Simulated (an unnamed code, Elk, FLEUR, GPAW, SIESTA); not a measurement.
## Li2Se: 5 runs at one level of theory

```
Se Li
1.0
     0.00000    3.00250    3.00250
     3.00250    0.00000    3.00250
     3.00250    3.00250    0.00000
Se Li
1 2
Direct
  0.00000 0.00000 0.00000
  0.75000 0.75000 0.75000
  0.25000 0.25000 0.25000
```

Alike in all runs: task band structure; functional LDA; k mesh 8 × 8 × 8; occupations fermi-dirac, width 0.05 eV; no spin polarisation; no spin-orbit coupling. LDA stands for any of its common fits. Pressure is positive in compression and, in plane waves, holds the error of the finite cutoff. Gaps are the smaller of the mesh's and the band path's.

```
                                                                                   program and potentials  plane-wave cutoff (eV)                                                    notes  band gap (eV)  pressure (GPa)
                                                                                 Elk, all-electron APW+lo                       -                                                        -           2.82               -
SIESTA, files PseudoDojo sr-lda-0.4.1-standard, DZP (energy shift 0.003 Ry; two zetas on semicore shells)                       -  atomic basis; 7.33 valence electrons an atom on average           2.99           -2.04
                                                                               FLEUR, all-electron, FLAPW                       -                                                        -           2.82               -
                               GPAW, the program's PAW data sets (release 1.2.1) made for this functional                     800                2.67 valence electrons an atom on average           2.81           -2.12
                                                          unnamed, all-electron LAPW, scalar-relativistic                       -                                                        -           2.81           -2.57
```

The band gap spans 2.81 (GPAW, the program's PAW data sets (release 1.2.1) made for this functional) to 2.99 eV (SIESTA, files PseudoDojo sr-lda-0.4.1-standard, DZP (energy shift 0.003 Ry; two zetas on semicore shells)), with all-electron results at 2.81 to 2.82. The pressure spans -2.57 (unnamed code, all-electron LAPW, scalar-relativistic) to -2.04 GPa (SIESTA, files PseudoDojo sr-lda-0.4.1-standard, DZP (energy shift 0.003 Ry; two zetas on semicore shells)), with all-electron results at -2.57. Spin-orbit coupling, left out here, moves the band edges of heavy atoms. Rows in atomic bases carry the error of their basis and grid, which can be large.

Differences between rows come from potentials, basis sets and numerical settings, since the functional is the same but for its coding. Runs on potential files found faulty are left out.

Wall times with 3 atoms in the input: LDA band structure in the unnamed code, 3.8 s on 2 threads. Each time covers all that its run computed. The hosts were shared, so the times are rough. The unnamed code was a development build.
